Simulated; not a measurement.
Runs of the program on MoS2. The cell holds a slab with vacuum, 9 atoms: a = 3.184 Å, b = 3.184 Å, c = 28.387 Å, α = 90.00°, β = 90.00°, γ = 120.00°.

| task | level | cell | k mesh | points for each segment of the path | gap on the mesh (eV) | relaxed volume (Å³/atom) |
| --- | --- | --- | --- | --- | --- | --- |
| band structure | LDA | as given | 10 × 10 × 1 | 10 | 1.28 | - |
| relaxation of cell and atoms | PBE | relaxed | 10 × 10 × 1 | - | (b) | 29.08 |
| relaxation of cell and atoms | PBE | relaxed | 7 × 7 × 1 | - | 1.74 | 29.07 |
| relaxation of the atoms | PBE | atoms relaxed from: strained by -2 % | 7 × 7 × 1 | - | (a) | - |

Alike in all rows: potentials or basis built-in PAW; no spin polarisation; cutoff (eV) 420; smearing fermi-dirac 0.05 eV.

Q: Fill in the values left out.

A: (a) 1.71; (b) 1.63.

Caveats: the plane-wave basis is chosen anew once the cell has moved, so the energies of steps on either side of that aren't comparable (some runs); odd divisions of the mesh miss points on the zone boundary, where band edges often lie, so the gap on the mesh can be too wide (some runs); the k mesh misses the band edges, so the gap on the mesh is wider than the one along the path (some runs); the PAW data sets come from PBE, with cores solved anew for the run's functional, which leaves a small shift of forces and pressure (some runs); the thresholds are loose for stress (some runs).

A k mesh can miss the band edges, and the runs leave out spin-orbit coupling on Mo.

Wall time of the runs with 9 atoms in the input: LDA band structure, 28 s; PBE cell relaxation (2 runs), 33 to 42 s each; PBE relaxation, 95 s. They ran on 4 threads of Arm Neoverse V1. Launch command: `dft run input.yaml --threads 4 --pin off --max-ram 11264MiB --backend cpu --events-out ev --progress --plain --runs-dir out`. The times give a sense of scale, and aren't a controlled comparison. The hosts were shared, so the times are rough. The program was a development build.
